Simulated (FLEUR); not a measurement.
# HgS (Fm-3m) in FLEUR: a series of runs

One crystal, HgS, is run at these levels: LDA; tasks: equation of state.

Program: FLEUR MaX-R8.1 (later development tree). These are calculated values, not measurements. Logs are shortened: lines on timing, memory, paths and dates and some standing lists are left out, and cuts for length are marked.

**1. The crystal as given**

Symmetry: Fm-3m, No. 225, cubic system. Conventional cell: a = 5.582 Å, b = 5.582 Å, c = 5.582 Å, α = 90.00°, β = 90.00°, γ = 90.00°. Around Hg (site symmetry m-3m) lie 6 S at 2.79 Å. S (site symmetry m-3m) has 6 Hg at 2.79 Å as nearest neighbours.

Measurements of this composition are mostly on another form, of space group No. 152.

**2. Equation of state, LDA, 20.43 Å³/atom (volume scaled by 0.94)**

The input, inp.xml:

```xml
<?xml version="1.0" encoding="UTF-8" standalone="no"?>
<fleurInput fleurInputVersion="0.39">
   <comment>
      HgS                                                                                                 
   </comment>
   <calculationSetup>
      <cutoffs Kmax="4.41" Gmax="13.7" GmaxXC="13.7" numbands="0"/>
      <scfLoop itmax="60" minDistance="0.00001" maxIterBroyd="15" imix="Anderson" alpha="0.05" precondParam="0.0" spinf="2.0" sdNocoIR="T"/>
      <coreElectrons ctail="T" frcor="F" kcrel="0" coretail_lmax="0"/>
      <xcFunctional name="vwn" relativisticCorrections="F"/>
      <magnetism jspins="1"/>
      <soc l_soc="F" theta="0.0" phi="0.0" spav="F"/>
      <expertModes spex="0" secvar="F"/>
      <geometryOptimization l_f="F" forcealpha="1.0" forcemix="BFGS" epsdisp="0.00001" epsforce="0.00001"/>
      <ldaU l_linMix="F" mixParam="0.05" spinf="1.0"/>
   </calculationSetup>
   <cell>
      <bzIntegration valenceElectrons="26.0" mode="hist" fermiSmearingEnergy="0.00183747">
         <kPointListSelection listName="default-1"/>
         <!-- k-points included here -->
         <xi:include xmlns:xi="http://www.w3.org/2001/XInclude" href="kpts.xml"> </xi:include>
      </bzIntegration>
      <!-- symmetry operations included here -->
      <xi:include xmlns:xi="http://www.w3.org/2001/XInclude" href="sym.xml"> </xi:include>
      <bulkLattice scale="0.9795861087">
         <bravaisMatrix>
            <row-1>    0.0000000000000000     5.2737815281193186     5.2737815281193186</row-1>
            <row-2>    5.2737815281193186     0.0000000000000000     5.2737815281193186</row-2>
            <row-3>    5.2737815281193186     5.2737815281193186     0.0000000000000000</row-3>
         </bravaisMatrix>
      </bulkLattice>
   </cell>
   <atomSpecies>
      <species name="Mercury (Hg)" element="Hg" atomicNumber="80">
         <mtSphere radius="2.52" gridPoints="859" logIncrement="0.016"/>
         <atomicCutoffs lmax="10" lnonsphr="10"/>
         <electronConfig flipSpins="F">
            <coreConfig>(1s1/2) (2s1/2) (2p1/2) (2p3/2) (3s1/2) (3p1/2) (3p3/2) (4s1/2) (3d3/2) (3d5/2) (4p1/2) (4p3/2) (4d3/2) (4d5/2) (4f5/2) (4f7/2)</coreConfig>
            <valenceConfig>(5s1/2) (5p1/2) (5p3/2) (6s1/2) (5d3/2) (5d5/2)</valenceConfig>
         </electronConfig>
         <energyParameters s="6" p="6" d="5" f="5"/>
         <lo type="SCLO" l="0" n="5" eDeriv="0"/>
         <lo type="SCLO" l="1" n="5" eDeriv="0"/>
         <lo type="SCLO" l="1" n="5" eDeriv="1"/>
         <lo type="SCLO" l="2" n="5" eDeriv="2"/>
         <lo type="SCLO" l="3" n="5" eDeriv="2"/>
      </species>
      <species name="Sulfur (S)" element="S" atomicNumber="16">
         <mtSphere radius="2.22" gridPoints="757" logIncrement="0.015"/>
         <atomicCutoffs lmax="9" lnonsphr="9"/>
         <electronConfig flipSpins="F">
            <coreConfig>(1s1/2) (2s1/2) (2p1/2) (2p3/2)</coreConfig>
            <valenceConfig>(3s1/2) (3p1/2) (3p3/2)</valenceConfig>
            <stateOccupation state="(3p1/2)" spinUp="0.666667" spinDown="0.666667"/>
            <stateOccupation state="(3p3/2)" spinUp="1.333333" spinDown="1.333333"/>
         </electronConfig>
         <energyParameters s="3" p="3" d="3" f="4"/>
         <lo type="SCLO" l="0" n="3" eDeriv="2"/>
         <lo type="SCLO" l="1" n="3" eDeriv="2"/>
         <lo type="SCLO" l="2" n="3" eDeriv="2"/>
         <lo type="SCLO" l="3" n="4" eDeriv="2"/>
      </species>
   </atomSpecies>
   <atomGroups>
      <atomGroup species="Mercury (Hg)">
         <relPos label="                   1">.0000000000 .0000000000 .0000000000</relPos>
         <force calculate="T" relaxXYZ="TTT"/>
      </atomGroup>
      <atomGroup species="Sulfur (S)">
         <relPos label="                   2">1.000/2.000 1.000/2.000 1.000/2.000</relPos>
         <force calculate="T" relaxXYZ="TTT"/>
      </atomGroup>
   </atomGroups>
   <output dos="F" band="F" slice="F">
      <checks vchk="F" cdinf="F"/>
      <bandDOS minEnergy="-.5*Htr" maxEnergy="0.5*Htr" sigma="0.015" storeEVData="T"/>
      <vacuumDOS vacdos="F" integ="F" star="F" nstars="0" locx1="0.0" locy1="0.0" locx2="0.0" locy2="0.0" nstm="0" tworkf="0.0"/>
      <unfoldingBand unfoldBand="F" supercellX="1" supercellY="1" supercellZ="1"/>
      <plotting iplot="0" polar="F">
         <plot TwoD="T" vec1="  1.0  0.0  0.0" vec2="  0.0  1.0  0.0" vec3="  0.0  0.0  1.0" zero="  0.0  0.0  0.0" file="plot"/>
      </plotting>
      <chargeDensitySlicing numkpt="0" minEigenval="0.0" maxEigenval="0.0" nnne="0" pallst="F"/>
      <specialOutput eonly="F"/>
      <moessbauerParams electricFieldGradient="T" isomerShift="T" coreHyperfine="T" valenceHyperfine="T"/>
      <magneticCircularDichroism mcd="F" energyLo="-10.0" energyUp="0.0"/>
   </output>
  <!-- We include the file relax.xml here to enable relaxations (see documentation) -->
  <xi:include xmlns:xi="http://www.w3.org/2001/XInclude" href="relax.xml"> <xi:fallback/> </xi:include>
</fleurInput>
```

Potentials or basis: all-electron, FLAPW.

The run is started by

```console
> inpgen -f crystal.txt -profile fastHighL
> # inp.xml edited to the form shown
> fleur_MPI
```

The program printed:

```text
Welcome to FLEUR        (www.flapw.de)
      MaX-Release 8.1          (www.max-centre.eu)

 ========== k-point set info ==========
 Selected k-point list: default-1
 k-point list type: mesh
 8 x 8 x 8
 Number of k points: 29

 ------------Calculation Setup---------------------------
 Number of MPI-tasks      :            1
 Number of PE/node        :            1
 Number of OMP-threads    :            1
 Most efficient MPI parallelization for:
           1          29
 Additional eigenvalue parallelization possible
 Number of basis functions:          485
 Approximate size of matrices (H+S) per k-point:         0.004 GB
 --------------------------------------------------------
 Iteration:     1   Distance:      12.21848575 me/bohr^3
 Iteration:     2   Distance:      11.11845488 me/bohr^3
 Iteration:     3   Distance:       5.81778786 me/bohr^3
 Iteration:     4   Distance:       1.87563496 me/bohr^3
 Iteration:     5   Distance:       1.21983832 me/bohr^3
 Iteration:     6   Distance:       0.34675292 me/bohr^3
 Iteration:     7   Distance:       0.25139042 me/bohr^3
 Iteration:     8   Distance:       0.04437432 me/bohr^3
 Iteration:     9   Distance:       0.01653165 me/bohr^3
 Iteration:    10   Distance:       0.00530599 me/bohr^3
 Iteration:    11   Distance:       0.00105583 me/bohr^3
 Iteration:    12   Distance:       0.00052071 me/bohr^3
 Iteration:    13   Distance:       0.00007419 me/bohr^3
 Iteration:    14   Distance:       0.00000714 me/bohr^3

 ********************************************************************
 Run finished successfully
 Stop message:
   all done
 ********************************************************************
```

out.xml (last iteration):

```text
<iteration numberForCurrentRun="   14" overallNumber="   14">
         <energyParameters units="Htr">
            <atomicEP atomType="1" spin="1" branch="6s" branchLowest="-3.94" branchHighest="1.17" value="0.0886491940"/>
            <atomicEP atomType="1" spin="1" branch="6p" branchLowest="-2.02" branchHighest="2.08" value="0.2892685519"/>
            <atomicEP atomType="1" spin="1" branch="5d" branchLowest="-12.37" branchHighest="0.20" value="0.0587213591"/>
            <atomicEP atomType="1" spin="1" branch="5f" branchLowest="-3.13" branchHighest="2.31" value="0.5954233384"/>
            <loAtomicEP atomType="1" spin="1" branch="5s" branchLowest="-27.75" branchHighest="-3.94" value="-3.9392059475"/>
            <loAtomicEP atomType="1" spin="1" branch="5p" branchLowest="-20.70" branchHighest="-2.02" value="-2.0889160385"/>
            <loAtomicEP atomType="1" spin="1" branch="5p" branchLowest="-20.70" branchHighest="-2.02" value="-2.0889160385"/>
            <loAtomicEP atomType="1" spin="1" branch="5d" branchLowest="-12.37" branchHighest="0.20" value="0.0367802433"/>
            <loAtomicEP atomType="1" spin="1" branch="5f" branchLowest="-3.13" branchHighest="2.31" value="0.5954147259"/>
            <atomicEP atomType="2" spin="1" branch="3s" branchLowest="-7.25" branchHighest="0.36" value="-0.1933191372"/>
            <atomicEP atomType="2" spin="1" branch="3p" branchLowest="-5.25" branchHighest="0.91" value="0.1333744438"/>
            <atomicEP atomType="2" spin="1" branch="3d" branchLowest="-9.99" branchHighest="1.61" value="0.4206683292"/>
            <atomicEP atomType="2" spin="1" branch="4f" branchLowest="-9.99" branchHighest="3.79" value="0.5961641292"/>
            <loAtomicEP atomType="2" spin="1" branch="3s" branchLowest="-7.25" branchHighest="0.36" value="-0.1933191372"/>
            <loAtomicEP atomType="2" spin="1" branch="3p" branchLowest="-5.25" branchHighest="0.91" value="0.1326685024"/>
            <loAtomicEP atomType="2" spin="1" branch="3d" branchLowest="-9.99" branchHighest="1.61" value="0.4206645753"/>
            <loAtomicEP atomType="2" spin="1" branch="4f" branchLowest="-9.99" branchHighest="3.79" value="0.5961661052"/>
         </energyParameters>
         <eigenvalues>
            <eigenvaluesAt spin="1" ikpt="1" k_x="0.00000000" k_y="0.00000000" k_z="0.00000000">
                      -3.9391986618       -2.0367601103       -2.0367601103       -2.0367601103       -0.2319461596
                       0.0324715358        0.0324715358        0.0324715358        0.0325013244        0.0325013244
                       0.2168276584        0.2168276584        0.2168276584        0.2368677420        0.6177770321
                       0.6177770321        0.6177770321        0.6511309973        0.6763049765        0.6763049765
                       0.6763049765
            </eigenvaluesAt>
            <eigenvaluesAt spin="1" ikpt="2" k_x="0.00000000" k_y="0.00000000" k_z="0.12500000">
                      -3.9391984979       -2.0367730992       -2.0367621366       -2.0367621366       -0.2263610414
                       0.0283192764        0.0283192764        0.0306113222        0.0344697251        0.0344697251
                       0.1618150438        0.2249091352        0.2249091352        0.2941950394        0.5550623066
                       0.5942064132        0.5942064132        0.6504368354        0.6504368354        0.6546298317
                       0.7258751325
            </eigenvaluesAt>
            <eigenvaluesAt spin="1" ikpt="3" k_x="0.00000000" k_y="0.00000000" k_z="0.25000000">
                      -3.9391981276       -2.0368051092       -2.0367674432       -2.0367674432       -0.2111862966
                       0.0192306311        0.0192306311        0.0217446347        0.0394227165        0.0394227165
                       0.1118235220        0.2445258157        0.2445258157        0.3503961018        0.4874148283
                       0.5331635316        0.5331635316        0.6520942929        0.6645865861        0.6645865861
                       0.8210634170
            </eigenvaluesAt>
            <eigenvaluesAt spin="1" ikpt="4" k_x="0.00000000" k_y="0.00000000" k_z="0.37500000">
                      -3.9391977633       -2.0368372059       -2.0367727698       -2.0367727698       -0.1924009172
                       0.0018761778        0.0112146402        0.0112146402        0.0445961488        0.0445961488
[... 21 lines left out ...]
            <state n="3" l="0" j="0.5" energy="-127.7419896299" weight="1.0000000000"/>
            <state n="3" l="1" j="0.5" energy="-117.9074760016" weight="1.0000000000"/>
[... 8 lines left out ...]
            <state n="4" l="3" j="2.5" energy="-3.2166315855" weight="3.0000000000"/>
            <state n="4" l="3" j="3.5" energy="-3.0622910269" weight="4.0000000000"/>
         </coreStates>
         <coreStates atomType="     2" atomicNumber=" 16" spin="1" kinEnergy="    385.8295757949" eigValSum="   -221.1698243555" lostElectrons=" 0.000062">
            <state n="1" l="0" j="0.5" energy="-87.5854111456" weight="1.0000000000"/>
            <state n="2" l="0" j="0.5" energy="-7.2461560001" weight="1.0000000000"/>
            <state n="2" l="1" j="0.5" energy="-5.2819741088" weight="1.0000000000"/>
            <state n="2" l="1" j="1.5" energy="-5.2356854617" weight="2.0000000000"/>
         </coreStates>
         <allElectronCharges>
            <spinDependentCharge spin="1" total="96.0000000" interstitial="3.3066640" mtSpheres="92.6933360"/>
            <totalCharge value="95.9999999926"/>
         </allElectronCharges>
         <moessbauerParams unitsHFF="kG" unitsIS="e/bohr^3" unitsEFG="Htr/bohr^2">
            <coreIsomerShift atomType="1" isTotal="2509183.44228">
               <shell n="1" l="0" isomerShift="2073789.22767"/>
               <shell n="2" l="0" isomerShift="313906.98491"/>
               <shell n="2" l="1" isomerShift="23368.17592"/>
               <shell n="3" l="0" isomerShift="72083.68578"/>
               <shell n="3" l="1" isomerShift="6021.66910"/>
               <shell n="4" l="0" isomerShift="18490.88074"/>
               <shell n="3" l="2" isomerShift="0.00249"/>
               <shell n="4" l="1" isomerShift="1522.81499"/>
               <shell n="4" l="2" isomerShift="0.00068"/>
               <shell n="4" l="3" isomerShift="0.00000"/>
            </coreIsomerShift>
            <coreIsomerShift atomType="2" isTotal="2907.60825">
               <shell n="1" l="0" isomerShift="2701.27496"/>
               <shell n="2" l="0" isomerShift="205.97405"/>
               <shell n="2" l="1" isomerShift="0.35925"/>
            </coreIsomerShift>
            <isomerShift atomType="1" nucleusRadius="0.0001383" averageDensity="2513188.71595"/>
            <isomerShift atomType="2" nucleusRadius="0.0000750" averageDensity="2927.71455"/>
            <electricFieldGradient atomType="1" VXX="0.00000" VYY="0.00000" VZZ="0.00000" asymParam="0.00000">
            </electricFieldGradient>
            <electricFieldGradient atomType="2" VXX="0.00000" VYY="0.00000" VZZ="0.00000" asymParam="0.00000">
            </electricFieldGradient>
         </moessbauerParams>
         <totalEnergy                                    value="   -20049.1193320015" units="Htr">
            <sumOfEigenvalues                            value="   -12325.0495628608">
               <coreElectrons value="-12305.9040421036"/>
               <valenceElectrons value="-19.1455207573"/>
            </sumOfEigenvalues>
            <densityCoulombPotentialIntegral value="-34881.8001388289"/>
            <densityEffectivePotentialIntegral value="-35395.8903069386"/>
            <chargeDenXCDenIntegral value="-387.3385315296"/>
            <FockExchangeEnergyValence value="0.0000000000"/>
            <FockExchangeEnergyCore value="0.0000000000"/>
            <atomTypeDependentContributions atomType="1">
               <electronNucleiInteractionDifferentMTs value="24773.2746262051"/>
               <MadelungTerm value="-39.4415931506"/>
            </atomTypeDependentContributions>
            <atomTypeDependentContributions atomType="2">
               <electronNucleiInteractionDifferentMTs value="471.2452944319"/>
               <MadelungTerm value="-7.7599613476"/>
            </atomTypeDependentContributions>
            <tkbTimesEntropy value="0.0003100661"/>
            <freeEnergy value="-20049.1196420676"/>
            <extrapolationTo0K value="-20049.1194870346"/>
         </totalEnergy>
         <densityConvergence units="me/bohr^3">
            <chargeDensity spin="1" distance="0.0000071416"/>
         </densityConvergence>
      </iteration>
```

Run time: 21 s. Hardware: 1 thread of Intel Xeon 6975P-C (Granite Rapids), shared host; peak memory 0.06 GiB.

Results:

| Quantity | Value |
| --- | --- |
| Free energy | -545564.3385 eV |
| Band gap on the k mesh | none (metal or under the smearing width) |
| Valence electrons inside the program's atomic spheres | Hg 18.22; S 4.47 (radii Hg 2.52, S 2.22 bohr) |

**3. Equation of state, LDA, 20.87 Å³/atom (volume scaled by 0.96)**

inp.xml: that of step 2 with these lines changed.

```diff
@@ -24,3 +24,3 @@
       <xi:include xmlns:xi="http://www.w3.org/2001/XInclude" href="sym.xml"> </xi:include>
-      <bulkLattice scale="0.9795861087">
+      <bulkLattice scale="0.9864848297">
          <bravaisMatrix>
```

Potentials or basis: all-electron, FLAPW.

The run is started by

```console
> inpgen -f crystal.txt -profile fastHighL
> # inp.xml edited to the form shown
> fleur_MPI
```

Run time: 23 s. Hardware: 1 thread of Intel Xeon 6975P-C (Granite Rapids), shared host; peak memory 0.06 GiB.

It converged, with:

* Free energy: -545564.3168 eV
* Band gap on the k mesh: none (metal or under the smearing width)
* Valence electrons inside the program's atomic spheres: Hg 18.21; S 4.45 (radii Hg 2.52, S 2.22 bohr)

**4. Equation of state, LDA, 21.74 Å³/atom**

inp.xml: that of step 3 with these lines changed.

```diff
@@ -24,3 +24,3 @@
       <xi:include xmlns:xi="http://www.w3.org/2001/XInclude" href="sym.xml"> </xi:include>
-      <bulkLattice scale="0.9864848297">
+      <bulkLattice scale="1.0000000000">
          <bravaisMatrix>
```

The run is started by

```console
> inpgen -f crystal.txt -profile fastHighL
> # inp.xml edited to the form shown
> fleur_MPI
```

It took 28 s on 1 thread of Intel Xeon 6975P-C (Granite Rapids), shared host; peak memory 0.06 GiB.

It converged, with:

- Free energy: -545564.2516 eV
- Band gap on the k mesh: none (metal or under the smearing width)
- Valence electrons inside the program's atomic spheres: Hg 18.18; S 4.42 (radii Hg 2.52, S 2.22 bohr)

**5. Equation of state, LDA, 22.60 Å³/atom (volume scaled by 1.04)**

inp.xml: that of step 4 with these lines changed.

```diff
@@ -24,3 +24,3 @@
       <xi:include xmlns:xi="http://www.w3.org/2001/XInclude" href="sym.xml"> </xi:include>
-      <bulkLattice scale="1.0000000000">
+      <bulkLattice scale="1.0131594038">
          <bravaisMatrix>
```

The run is started by

```console
> inpgen -f crystal.txt -profile fastHighL
> # inp.xml edited to the form shown
> fleur_MPI
```

Wall time 27 s (1 thread of Intel Xeon 6975P-C (Granite Rapids), shared host); peak memory 0.07 GiB.

Results (log left out):

```
Free energy                                           : -545564.1633 eV
Band gap on the k mesh                                : none (metal or under the smearing width)
Valence electrons inside the program's atomic spheres : Hg 18.15; S 4.40 (radii Hg 2.52, S 2.22 bohr)
```

**6. Equation of state, LDA, 23.04 Å³/atom (volume scaled by 1.06)**

inp.xml: that of step 5 with these lines changed.

```diff
@@ -24,3 +24,3 @@
       <xi:include xmlns:xi="http://www.w3.org/2001/XInclude" href="sym.xml"> </xi:include>
-      <bulkLattice scale="1.0131594038">
+      <bulkLattice scale="1.0196128224">
          <bravaisMatrix>
```

Potentials or basis: all-electron, FLAPW.

The run is started by

```console
> inpgen -f crystal.txt -profile fastHighL
> # inp.xml edited to the form shown
> fleur_MPI
```

Wall time 30 s (1 thread of Intel Xeon 6975P-C (Granite Rapids), shared host); peak memory 0.07 GiB.

The run converged. Its results:

```
Free energy                                           : -545564.1124 eV
Band gap on the k mesh                                : none (metal or under the smearing width)
Valence electrons inside the program's atomic spheres : Hg 18.14; S 4.38 (radii Hg 2.52, S 2.22 bohr)
```

**7. Equation of state, LDA**

No new run: the results of the series are fitted here.

Results:

| Property | Result |
| --- | --- |
| Equilibrium volume | 19.66 Å³/atom (rough: see the caveat) |
| Bulk modulus | 92 GPa (rough) |

Energy against volume, from the lowest point:
```
volume (Å³/atom)  energy (meV/atom)
          20.431               0.00
          20.866              10.86
          21.736              43.45
          22.605              87.58
          23.040             113.03
```

Caveat: the minimum lies near or beyond the end of the volumes run. Spin-orbit coupling is left out, which matters for the levels of Hg.
